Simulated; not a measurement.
CoSi2: levels along high-symmetry lines

```
Co Si
1.0
     0.00000    2.65642    2.65642
     2.65642    0.00000    2.65642
     2.65642    2.65642    0.00000
Co Si
1 2
Direct
  0.00000 0.00000 0.00000
  0.75000 0.75000 0.75000
  0.25000 0.25000 0.25000
```

Atoms are numbered in the order listed.

The conventional cell has a = 5.313 Å, b = 5.313 Å, c = 5.313 Å, α = 90.00°, β = 90.00°, γ = 90.00°. Around Co (atom 1) lie 8 Si at 2.30 Å. Si (atom 2) is surrounded by 4 Co at 2.30 Å.

The cell is the one relaxed in the Materials Project (mp-2379), not relaxed further here; entries there can be hypothetical.

Spin polarisation is left out, and whether a magnetic state lies lower isn't shown here.

Level of theory: DFT, r2SCAN, all-electron LAPW, scalar-relativistic.

Sampling and basis: a Γ-centred 13×13×13 k mesh, Fermi–Dirac smearing of 0.05 eV, basis error target 0.5 meV/atom, no spin polarisation.

Points in fractions of the reciprocal vectors of this cell: Γ (0, 0, 0), X (0.5, 0, 0.5), U (0.625, 0.25, 0.625), K (0.375, 0.375, 0.75), L (0.5, 0.5, 0.5), W (0.5, 0.25, 0.75). The path joins them by straight lines in the order Γ–X–U–K–Γ–L–W–X; legs that retrace an earlier one aren't tabulated. Energies are in eV from the Fermi level.

**Question.** List the levels at X between -8 and 3.5 eV.

**Answer.** -7.73, -6.70, -3.96 (×2), -2.07, -2.01 (×2), -1.45, 1.95, 3.20.

**Question.** List the levels at U between -8 and 3.5 eV.

**Answer.** -7.07, -4.09, -3.71, -2.31, -1.81, -1.32, -1.06, 2.32.

**Question.** List the levels at W between -8 and 3.5 eV.

**Answer.** -6.58, -6.36, -2.41 (×2), -2.01, -1.58, -0.75.

**Question.** What is the band gap?

**Answer.** none: with an odd electron count and no spin polarisation the bands can't all be full, a metal in this set-up (spin order or a larger cell could open a gap).

Timing: the run behind this (3 atoms in its input) needed 57 s (wall time) on one thread (processor not recorded). The program was a development build.
